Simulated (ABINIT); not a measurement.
A run of ABINIT 10.8.3 (patched build) is set up as follows.

The input run.abi:

```
ndtset 2

pp_dirpath "./"
pseudos "Ti.GGA_PBE-JTH.xml, S.GGA_PBE-JTH.xml"

acell 3*1.0
rprim
     6.4477455372     0.0000000000     0.0000000000
    -3.2238727686     5.5839114323     0.0000000000
     0.0000000000     0.0000000000    10.7619902797
ntypat 2
znucl 22 16
natom 3
typat 1 2 2
xred
     0.0000000000     0.0000000000     0.0000000000
     0.6666666667     0.3333333333     0.7500000000
     0.3333333333     0.6666666667     0.2500000000

ecut 544.227725 eV
pawecutdg 40.0

ixc -106131

occopt 3
tsmear 0.05 eV

nstep 100

iomode 3
prtwf 0
prteig 0
prtebands 0
enunit 1
prtden1 1
prtvha1 1
prtvclmb1 1
prtpot1 1

kptopt1 1
ngkpt1 9 9 5
nshiftk1 1
shiftk1 0.0 0.0 0.0
nband1 16
tolvrs1 1.0e-9

iscf2 -2
getden2 1
nband2 20
nbdbuf2 2
tolwfr2 1.0e-12
kptopt2 -7
ndivsm2 8
prteig2 1
prtvol2 -3
kptbounds2
     0.0000000000     0.0000000000     0.0000000000
     0.5000000000     0.0000000000     0.0000000000
     0.3333333333     0.3333333333     0.0000000000
     0.0000000000     0.0000000000     0.0000000000
     0.0000000000     0.0000000000     0.5000000000
     0.5000000000     0.0000000000     0.5000000000
     0.3333333333     0.3333333333     0.5000000000
     0.0000000000     0.0000000000     0.5000000000
```

Potentials or basis: JTH PAW PBE v2.0.

Run with:

```console
$ abinit run.abi > log 2>&1
```

Question: Predict the pressure.

Answer: 5.2 GPa.

Question: Estimate the band gap on the k mesh.

Answer: None (metal or under the smearing width).

Question: Predict the largest force.

Answer: 0.028 eV/Å.

Levels at the corners of the path, in eV from the Fermi level:
| point | band 9 | band 10 | band 11 | band 12 | band 13 | band 14 | band 15 | band 16 |
| --- | --- | --- | --- | --- | --- | --- | --- | --- |
| Γ | -2.78 | -0.05 | 0.05 | 0.05 | 0.46 | 0.46 | 0.89 | 3.35 |
| M | -2.87 | -2.65 | -2.60 | -1.56 | 0.22 | 1.45 | 1.86 | 3.59 |
| K | -4.01 | -2.60 | -2.60 | -2.29 | 1.13 | 1.72 | 1.72 | 2.87 |
| Γ | -2.78 | -0.05 | 0.05 | 0.05 | 0.46 | 0.46 | 0.89 | 3.35 |
| A | -2.74 | -2.43 | -0.13 | -0.13 | 0.45 | 0.45 | 1.47 | 3.65 |
| L | -2.83 | -2.80 | -1.23 | -1.23 | -0.03 | 1.44 | 1.83 | 3.26 |
| H | -3.75 | -2.96 | -2.21 | -2.21 | 1.15 | 1.42 | 1.42 | 3.54 |
| A | -2.74 | -2.43 | -0.13 | -0.13 | 0.45 | 0.45 | 1.47 | 3.65 |

Caveat: the PAW data sets were made with another functional, which shifts forces and pressure a little.

The BLYP band structure behind this (3 atoms in its input) took 1.9 min of wall time on one thread of Arm Neoverse V2. The host was shared with other jobs, which can slow a run.
